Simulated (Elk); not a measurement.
# DyN under changes of volume

One of the cells (14.751 Å³/atom); the others are scaled copies at fixed shape and fractional positions:

```
Dy N
1.0
     0.00000    2.45250    2.45250
     2.45250    0.00000    2.45250
     2.45250    2.45250    0.00000
Dy N
1 1
Cartesian
  0.0000 0.0000 0.0000
  2.4525 2.4525 2.4525
```

- Program: Elk 11.2.3 (patched build)
- Functional: PBE
- Potentials or basis: APW+lo converged
- rgkmax: 10
- k mesh: 9 × 9 × 9
- Occupations: fermi-dirac, width 0.05 eV
- Spin: collinear spin, ferromagnetic start
- Seed fields in the spheres: [5.0, 0.0] a.u.

| volume (Å³/atom) | energy over the lowest point (meV/atom) | moment (μB per cell) |
| --- | --- | --- |
| 13.866 | 15.99 | 5.02 |
| 14.161 | ? | ? |
| 14.456 | 0.00 | 5.01 |
| 14.751 | 0.51 | 5.01 |
| 15.046 | 6.19 | 5.01 |
| 15.341 | 16.38 | 5.01 |
| 15.636 | 30.44 | 5.00 |

Problem. What does the run at 14.161 Å³/atom give?

Solution. Energy over the lowest point 4.96 meV/atom; moment 5.01 μB per cell.

Worked out: A Birch-Murnaghan fit of order 3 (a polynomial in V^(-2/3)) to the other rows has its minimum at 14.57 Å³/atom with B0 = V·E''(V) = 143 GPa and B' = 4.3. It gives 4.88 meV/atom at 14.161 Å³/atom, against the run's 4.96. A straight line through the other rows of the moment, of slope -0.00872 μB per Å³/atom, gives 5.02 μB, against the run's 5.01.

Energies are extrapolated to zero smearing.

Caveats: no other magnetic states were tried; the magnetic or orbital state may not be the lowest; without U or exact exchange the f levels are misplaced, which can close gaps and shift moments and volumes.

Time and hardware: 7 timed runs behind this (PBE equation of state; inputs of 2 atoms) needed 2.9 to 3.1 min of wall time each (median 3.1 min), on 4 threads of Arm Neoverse N1. Launch command: `OMP_NUM_THREADS=4 elk`. The hosts were shared with other jobs, which can slow a run.
